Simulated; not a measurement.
A plane-wave DFT run (scalar-relativistic PAW potentials unless the input names others): input and command.

```yaml
crystal:
  lattice:
    - [2.883613805, 0.0, 0.0]
    - [0.0, 2.883613805, 0.0]
    - [0.0, 0.0, 2.883613805]
  atoms:
    - { symbol: Si, position: [0.5, 0.5, 0.5] }
    - { symbol: Ru, position: [0.0, 0.0, 0.0] }
basis:
  ecutwfc: 500
kpoints:
  mp_grid: { grid: [14, 14, 14] }
hamiltonian:
  xc: r2scan
scf:
  occupations: { method: gaussian, width: 0.1 }
  mixing: { algorithm: anderson, beta: 0.001, ndim: 1 }
  max_iter: 75
output:
  forces: true
  eigenvalues: true
  stress: true
```

```bash
dft run input.yaml --threads 1 --pin off --max-ram 2560MiB --backend cpu --events-out ev --progress --plain --runs-dir out
```

Abridged log:
```
Basis set: ecut = 500 eV, 619 PW (Γ), exchange–correlation on 96×96×96 points (64 copies of the dense FFT grid, shifted against one another)
Bands: 14, of which v1, the nominal top of the filled ones, is band 10 counted from 1 (9 counted from 0)
Symmetry: 48 space group operations
k-points: 120 of 2744
SCF iter   1: F=—  HF=-6531.033948 eV  |F-HF|=—  |Δ(HF+E_count)|=         —  Δρ=9.21e-3  dr2=1.15e-2  dr2_τ=2.84e-2  ethr=1.77e-3  ⟨swp⟩=5.1  Hψ=9661  notcnv=0
SCF iter   2: F=—  HF=-6531.053505 eV  |F-HF|=—  |Δ(HF+E_count)|=   1.96e-2  Δρ=9.67e-3  dr2=1.28e-2  dr2_τ=3.00e-4  ethr=5.76e-5  ⟨swp⟩=2.0  Hψ=4211  notcnv=0  defer=4
SCF iter   3: F=—  HF=-6531.053462 eV  |F-HF|=—  |Δ(HF+E_count)|=   4.35e-5  Δρ=9.66e-3  dr2=1.28e-2  dr2_τ=3.07e-4  ethr=5.76e-5  ⟨swp⟩=1.0  Hψ=1676  notcnv=0  defer=4
SCF iter   4: F=—  HF=-6531.053454 eV  |F-HF|=—  |Δ(HF+E_count)|=   7.76e-6  Δρ=9.66e-3  dr2=1.28e-2  dr2_τ=3.07e-4  ethr=5.76e-5  ⟨swp⟩=1.0  Hψ=1676  notcnv=0  defer=4
SCF iter   5: F=—  HF=-6531.053446 eV  |F-HF|=—  |Δ(HF+E_count)|=   8.08e-6  Δρ=9.65e-3  dr2=1.27e-2  dr2_τ=3.06e-4  ethr=5.76e-5  ⟨swp⟩=1.0  Hψ=1676  notcnv=0  defer=4
SCF iter   6: F=—  HF=-6531.053438 eV  |F-HF|=—  |Δ(HF+E_count)|=   7.90e-6  Δρ=9.64e-3  dr2=1.27e-2  dr2_τ=3.06e-4  ethr=5.76e-5  ⟨swp⟩=1.0  Hψ=1676  notcnv=0  defer=4
SCF iter   7: F=—  HF=-6531.053430 eV  |F-HF|=—  |Δ(HF+E_count)|=   8.13e-6  Δρ=9.63e-3  dr2=1.27e-2  dr2_τ=3.05e-4  ethr=5.76e-5  ⟨swp⟩=1.0  Hψ=1676  notcnv=0  defer=4
SCF iter   8: F=—  HF=-6531.053422 eV  |F-HF|=—  |Δ(HF+E_count)|=   7.59e-6  Δρ=9.62e-3  dr2=1.27e-2  dr2_τ=3.04e-4  ethr=5.76e-5  ⟨swp⟩=1.0  Hψ=1676  notcnv=0  defer=4
   ...
SCF iter  28: F=-6531.049780 eV  HF=-6531.053278 eV  |F-HF|=3.50e-3  |Δ(HF+E_count)|=   6.44e-6  Δρ=9.44e-3  dr2=1.23e-2  dr2_τ=2.93e-4  ethr=5.76e-5  ⟨swp⟩=1.0  Hψ=2156  notcnv=0  defer=4
SCF iter  29: F=-6531.049784 eV  HF=-6531.053271 eV  |F-HF|=3.49e-3  |Δ(HF+E_count)|=   6.38e-6  Δρ=9.44e-3  dr2=1.22e-2  dr2_τ=2.92e-4  ethr=5.76e-5  ⟨swp⟩=1.0  Hψ=2156  notcnv=0  defer=4
SCF iter  30: F=-6531.049787 eV  HF=-6531.053264 eV  |F-HF|=3.48e-3  |Δ(HF+E_count)|=   7.05e-6  Δρ=9.43e-3  dr2=1.22e-2  dr2_τ=2.91e-4  ethr=5.76e-5  ⟨swp⟩=1.0  Hψ=2156  notcnv=0  defer=4
SCF iter  31: F=-6531.049783 eV  HF=-6531.053250 eV  |F-HF|=3.47e-3  |Δ(HF+E_count)|=   1.40e-5  Δρ=9.42e-3  dr2=1.22e-2  dr2_τ=2.91e-4  ethr=5.00e-6  ⟨swp⟩=1.1  Hψ=3898  notcnv=0
Mixer restart at iter 31: flushing history
iteration 31: the SCF's residuals had fallen too slowly under its mixing. It goes on by minimising its free energy, and can end on another state than longer mixing would; under `scf.algorithm: density_mixing` no SCF does so, but by `scf.convergence.dm_fallback`
SCF iter  32: F=—  HF=-6531.051921 eV  |F-HF|=—  |Δ(HF+E_count)|=   1.33e-3  Δρ=3.05e-3  dr2=1.50e-3  dr2_τ=2.40e-4  ethr=5.00e-6  ⟨swp⟩=4.0  Hψ=14985  notcnv=0
SCF iter  33: F=—  HF=-6531.051421 eV  |F-HF|=—  |Δ(HF+E_count)|=   5.00e-4  Δρ=1.85e-4  dr2=5.54e-6  dr2_τ=9.04e-7  ethr=5.00e-6  ⟨swp⟩=3.6  Hψ=9186  notcnv=0
SCF iter  34: F=-6531.051421 eV  HF=-6531.051421 eV  |F-HF|=5.07e-10  |Δ(HF+E_count)|=   4.18e-7  Δρ=5.60e-6  dr2=5.92e-9  dr2_τ=5.33e-10  ethr=5.00e-10  ⟨swp⟩=3.7  Hψ=6407  notcnv=0
SCF iter  35: F=-6531.051421 eV  HF=-6531.051421 eV  |F-HF|=4.97e-10  |Δ(HF+E_count)|=  1.36e-11  Δρ=5.59e-6  dr2=5.90e-9  dr2_τ=5.32e-10  ethr=2.96e-11  ⟨swp⟩=2.0  Hψ=6517  notcnv=0
SCF 1 converged in 35 iterations: F = -6531.051421 eV  dr2 = 5.90e-9
SCF converged after 35 iterations
Free energy (F): -6531.051421 eV
Harris-Foulkes:  -6531.051421 eV  (|F-HF|=4.97e-10)
Internal energy: -6531.050422 eV  (E = F + TS)
E sigma→0 (E₀):  -6531.050921 eV
Entropy (-TS):   -0.000999 eV (-0.499 meV/atom)
Fermi energy:    20.545644 eV
--- Forces (eV/Å), atoms counted from 1 ---
  atom   1  Si     0.00000000     0.00000000     0.00000000
  atom   2  Ru     0.00000000     0.00000000     0.00000000
--- Stress (GPa, compression-positive) ---
        9.223196       0.000000       0.000000
        0.000000       9.223196       0.000000
        0.000000       0.000000       9.223196
  P = ⅓ Tr σ = 9.2232 GPa (92.232 kbar)
```

One setting here is unusual or wrong in general: mixing far too weak (scf.mixing: not typed → {"algorithm": "anderson", "beta": 0.001, "ndim": 1}). For this cell it did little harm to the result: the run converged in 35 SCF iterations (reference: 6) with an energy at zero smearing within 0.01 meV/atom of the reference's, pressure 9.22 GPa, largest force 0.000 eV/Å, no gap on the mesh. A reference run from the same start on usual settings converged with pressure 9.22 GPa, largest force 0.000 eV/Å, no gap on the mesh.

It took 16 s on 1 thread of Intel(R) Xeon(R) Platinum 8488C (Sapphire Rapids) (shared host), peak memory 0.49 GiB.